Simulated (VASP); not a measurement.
Wanted: the native input for a VASP 6.6.1 run.

```
Task                   : chemical shielding
Functional             : PBE
Potentials or basis    : VASP PAW PBE potentials, release 64 (Zn, O)
Cutoff                 : 520 eV
k mesh                 : 7 × 7 × 7
Occupations            : gaussian, width 0.02 eV
Spin                   : no spin polarisation
Further INCAR settings : ALGO = Normal; EDIFF = 1e-08
```

The structure of ZnO lies in POSCAR:

```
ZnO
1.0
   -0.0779554800      2.1600576500      2.1802640100
    2.1597757900     -0.1103616900      2.2126702200
    2.1237086700      2.1563967300     -0.0742945600
Zn O
1 1
Direct
    0.9845877400      0.0168589400      0.9781076000
    0.5154122600      0.4831410600      0.5218924000
```

The cell comes from a database or a generator and needn't be the stable form of this composition.

The cell isn't the ideal one: all atoms moved at random, sigma 0.1 Å a component, cell strained at random, sigma 0.03.

The input as run:

INCAR

```
  ALGO = Normal
  DQ = 0.001
  EDIFF = 1E-8
  ENCUT = 520
  GGA = PE
  ICHIBARE = 1
  ISIF = 2
  ISMEAR = 0
  LASPH = True
  LCHARG = False
  LCHIMAG = True
  LNMR_SYM_RED = True
  LREAL = False
  LWAVE = False
  NELM = 60
  PREC = Accurate
  SIGMA = 0.02
```

KPOINTS

```
k-points
0
Gamma
  7 7 7
```

Potentials or basis: VASP PAW PBE potentials, release 64 (Zn, O).

Run with:

```console
$ cat potpaw_PBE.64/Zn/POTCAR potpaw_PBE.64/O/POTCAR > POTCAR
$ mpirun -np 1 vasp_std > vasp.out
```

It took 12 min on 1 thread of Intel(R) Xeon(R) Platinum 8488C (Sapphire Rapids), with other jobs on the host, peak memory 0.4 GiB.
